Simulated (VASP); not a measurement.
**CsI (strained measured structure): one PBE single-point calculation in two programs**

```
Cs I
1.0
     4.34312    0.00000    0.00000
     0.00000    4.34312    0.00000
     0.00000    0.00000    4.60808
Cs I
1 1
Direct
  0.00000 0.00000 0.00000
  0.50000 0.50000 0.50000
```

Each program uses its own PAW datasets. VASP's cell holds 16 valence electrons and the unnamed code's 26. The unnamed code's stress includes a Pulay correction; VASP's doesn't.

Cutoffs: 520 eV in VASP, 420 eV in the unnamed code. k meshes: 6×6×6 and 6×6×6.

```tsv
	VASP	unnamed code
gap between bands v and c	3.75 eV	3.77 eV
least direct gap	3.82 eV	3.84 eV
pressure	2.3 GPa	2.3 GPa
```

Band v is the last that the valence electrons fill when counted band by band, and c is the next. Levels in eV from the top of v, the unnamed code:

| point | v−1 | v | c | c+1 |
| --- | --- | --- | --- | --- |
| Γ | -0.07 | -0.07 | 3.77 | 4.01 |
| X | -0.62 | -0.23 | 5.08 | 6.49 |
| M | -1.06 | -0.27 | 4.19 | 4.57 |
| R | -1.68 | -1.58 | 7.15 | 7.51 |

VASP:

| point | v−1 | v | c | c+1 |
| --- | --- | --- | --- | --- |
| Γ | -0.07 | -0.07 | 3.75 | 3.99 |
| X | -0.63 | -0.24 | 5.06 | 6.57 |
| M | -1.07 | -0.27 | 4.17 | 4.55 |
| R | -1.69 | -1.59 | 7.13 | 7.49 |

Timing: the PBE single point behind this (2 atoms in its input) took 40 s (wall time) on one MPI rank of Intel Xeon Platinum 8488C. Launch command: `mpirun -np 1 vasp_std`. The host was shared, so the time is rough.
